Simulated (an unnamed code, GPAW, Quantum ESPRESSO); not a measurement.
**CuNiAu: programs and potentials compared**

```
Au Cu Ni
1.0
     2.74582    0.00000    0.00000
    -1.37291    2.37795    0.00000
     0.00000    0.00000    6.34098
Au Cu Ni
1 1 1
Direct
  0.33333 0.66667 0.99786
  0.00000 0.00000 0.35092
  0.66667 0.33333 0.65122
```

The cell comes from a database or a generator and needn't be the stable form of this composition.

Alike in all runs: task single point; functional PBEsol; k mesh 11 × 11 × 4; occupations fermi-dirac, width 0.05 eV; collinear spin, ferromagnetic start; no spin-orbit coupling. Pressure is positive in compression and, in plane waves, holds the error of the finite cutoff.

```csv
program and potentials,plane-wave cutoff (eV),notes,pressure (GPa),net moment per atom (μB)
"Quantum ESPRESSO, GBRV 1.5 PBEsol",762,16 valence electrons an atom on average,?,?
"unnamed code, all-electron LAPW, scalar-relativistic",-,-,-7.23,0.00
"GPAW, PAW data sets generated for this functional",600,12.67 valence electrons an atom on average; this data set often lies off other programs,-4.85,0.00
```

Task: Estimate from the other rows what the run with Quantum ESPRESSO, GBRV 1.5 PBEsol gave.

Result: Pressure -7.47 GPa; net moment per atom 0.00 μB. The other rows, which needn't bracket it: pressure -7.23 to -4.85; net moment per atom 0.00.

Wall-clock times with 3 atoms in the input: PBEsol single point in the unnamed code, 86 s on 4 threads of Arm Neoverse V1. Each time covers all that its run computed. The hosts were shared with other jobs. The unnamed code was a development build. The version of Quantum ESPRESSO was 7.5.
